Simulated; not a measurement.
MgTe: the effect of functional

Crystal: MgTe.

```
Te Mg
1.0
     0.00000    3.27453    3.27453
     3.27453    0.00000    3.27453
     3.27453    3.27453    0.00000
Te Mg
1 1
Direct
  0.25000 0.25000 0.25000
  0.00000 0.00000 0.00000
```

The cell comes from a database or a generator and needn't be the stable form of this composition.

The cell isn't the ideal one: volume scaled by 1.04.

Alike in all runs:

- Program: an electronic-structure code
- Task: single point
- Potentials or basis: all-electron LAPW, scalar-relativistic
- Cutoff: 192 eV (chosen from the basis error)
- Basis error allowed: 0.001 eV/atom
- k mesh: 7 × 7 × 7
- Occupations: fermi-dirac, width 0.05 eV
- Spin: no spin polarisation

Q: One run gave: gap on the mesh 2.93 eV; pressure -1.3 GPa. Which functional did it use?
A. LDA
B. PBEsol
C. r2SCAN

A: C.

```csv
functional,gap on the mesh (eV),pressure (GPa)
LDA,2.02,-2.7
PBEsol,2.13,-1.7
r2SCAN,2.93,-1.3
```

Caveats: spin-orbit coupling is left out, which moves the levels of the heavy elements; an odd mesh through Γ misses points on the zone boundary, where band edges often lie (some runs).

Runs at the PBE level aren't shown here.

Wall-clock times with 2 atoms in the input: LDA single point, 15 s; PBEsol single point, 16 s; r2SCAN single point, 20 s. They ran on one thread of Intel Xeon at 2.5 GHz (Skylake/Cascade Lake). The times give a sense of scale, and aren't a controlled comparison. The hosts were shared with other jobs. The program was a development build.
